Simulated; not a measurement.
Sr$_{3}$SnO: do energies and stresses tell the same story?

The calculation used an electronic-structure code, DFT PBE, scalar-relativistic, plane waves, PAW.

Cutoff 420 eV; k points 8×8×8 on the computed 5-atom cell (Γ-centred); Gaussian smearing, width 0.10 eV; no spin polarisation.

Relaxed cell: Pm-3m, a = 5.174 Å, b = 5.174 Å, c = 5.174 Å, α = 90.00°, β = 90.00°, γ = 90.00°, 5 atoms in the primitive cell. Whether it is the stable form of this composition wasn't checked.

Energies at zero smearing and pressures from the stress tensor, at volumes with shape and atoms relaxed:
```
V (Å³/atom) E − E(first) (meV/atom) P (GPa)
     24.373                     0.00     7.42
     25.204                   -32.29     5.09
     26.035                   -53.46     3.11
     26.866                   -65.12     1.43
     27.697                   -68.73     0.00
     28.528                   -65.49    -1.22
     29.359                   -56.41    -2.26
     30.467                   -36.69    -3.40
```

Problem. Check P = −dE/dV between neighbouring volumes, and get the bulk modulus from the pressures alone.

Solution. With 1 eV/Å³ = 160.2 GPa:
```tsv
middle V (Å³/atom)	−ΔE/ΔV (GPa)	mean P (GPa)
24.789	6.227	6.255
25.620	4.081	4.101
26.451	2.248	2.271
27.282	0.698	0.715
28.112	-0.626	-0.610
28.943	-1.751	-1.738
29.913	-2.851	-2.830
```

The two differ by 0.03 GPa at most. The mean of two end pressures misses the average over a step by about ΔV² P″/12, up to 0.03 GPa here; with that taken off 0.01 GPa remains. Around V = 27.697 Å³/atom, the two neighbours give B = −V ΔP/ΔV = 27.697 × 2.65 / 1.662 = 44.2 GPa, against B0 = 44.0 GPa from the Birch–Murnaghan fit of the energies.

Cost: 9 runs of about 1.6 core-minutes in all, on Intel Xeon Platinum 8581C (Emerald Rapids) (shared hosts).